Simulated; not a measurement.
# Sc2Al: convergence and cost

One table from this session's results is given with a row withheld; the runs are named, their logs left out.

Program: an electronic-structure code. Level of theory: DFT PBE, scalar-relativistic, plane waves, PAW for the base; runs at other levels say so in their headings and inputs. These are calculated values, not measurements.

## The starting structure

It takes space group P6_3/mmc (No. 194, hexagonal). Conventional cell: a = 4.893 Å, b = 4.893 Å, c = 6.161 Å, α = 90.00°, β = 90.00°, γ = 120.00°. Around Sc (site symmetry -3m) lie 8 Sc at 3.08 to 3.22 Å and 6 Al at 3.22 Å. Around Sc (site symmetry -6m2) lie 5 Al at 2.82 to 3.08 Å and 6 Sc at 3.22 Å. Al (site symmetry -6m2) has 11 Sc at 2.82 to 3.22 Å as nearest neighbours.

Coordinates:

```cif
data_structure
_symmetry_space_group_name_H-M 'P6_3/mmc'
_symmetry_Int_Tables_number 194
_cell_length_a 4.8926
_cell_length_b 4.8926
_cell_length_c 6.1614
_cell_angle_alpha 90.000
_cell_angle_beta 90.000
_cell_angle_gamma 120.000
_cell_volume 127.73
loop_
_atom_site_label
_atom_site_type_symbol
_atom_site_symmetry_multiplicity
_atom_site_Wyckoff_symbol
_atom_site_fract_x
_atom_site_fract_y
_atom_site_fract_z
_atom_site_occupancy
Sc1 Sc 2 a 0.00000 0.00000 0.00000 1
Sc2 Sc 2 d 0.33333 0.66667 0.75000 1
Al1 Al 2 c 0.33333 0.66667 0.25000 1
```

The structure comes from the Materials Project (structure only); it is used as listed.

The first run:

The input, input.yaml:

```yaml
crystal:
  lattice:
    - [4.8926114005, 0.0, 0.0]
    - [-2.4463057002, 4.2371257637, 0.0]
    - [0.0, 0.0, 6.16142057]
  atoms:
    - { symbol: Sc, position: [0.0, 0.0, 0.0] }
    - { symbol: Sc, position: [0.0, 0.0, 0.5] }
    - { symbol: Sc, position: [0.33333333, 0.66666667, 0.75] }
    - { symbol: Sc, position: [0.66666667, 0.33333333, 0.25] }
    - { symbol: Al, position: [0.33333333, 0.66666667, 0.25] }
    - { symbol: Al, position: [0.66666667, 0.33333333, 0.75] }
basis:
  ecutwfc: 420
kpoints:
  mp_grid: { grid: [6, 6, 4] }
hamiltonian:
  xc: pbe
scf:
  occupations: { method: gaussian, width: 0.1 }
output:
  forces: true
  stress: true
  eigenvalues: true
```

Run with:

```console
$ dft run input.yaml --threads 1 --pin off --max-ram 2560MiB --backend cpu --events-out ev --progress --plain --runs-dir out
```

Steps of the session up to this table: Quick check of gap, pressure and forces; The base run, for reference; Functional: LDA; Functional: PBEsol; Functional: r2SCAN.

One of the session's tables, all rows but one given; the rest of the session is left out.

It belongs to the step «What the functional changes». 

```
functional  pressure (GPa)
       PBE             0.2
       LDA            -4.6
    PBEsol            -2.1
    r2SCAN               ?
```

**Question.** Estimate the row for r2SCAN.

**Answer.** pressure (GPa): -0.1. In the column «pressure (GPa)» it lies between PBEsol (-2.1) and PBE (0.2).

Wall-clock times with 6 atoms in the input, where recorded: PBE single point (2 runs), 4.2 to 19 s each; LDA single point, 15 s; PBEsol single point, 18 s; r2SCAN single point, 33 s. They ran on one thread of Arm Neoverse V2 or Intel Xeon at 2.7 GHz. Each time covers all that its run computed. The hosts were shared, and the program was a development build.
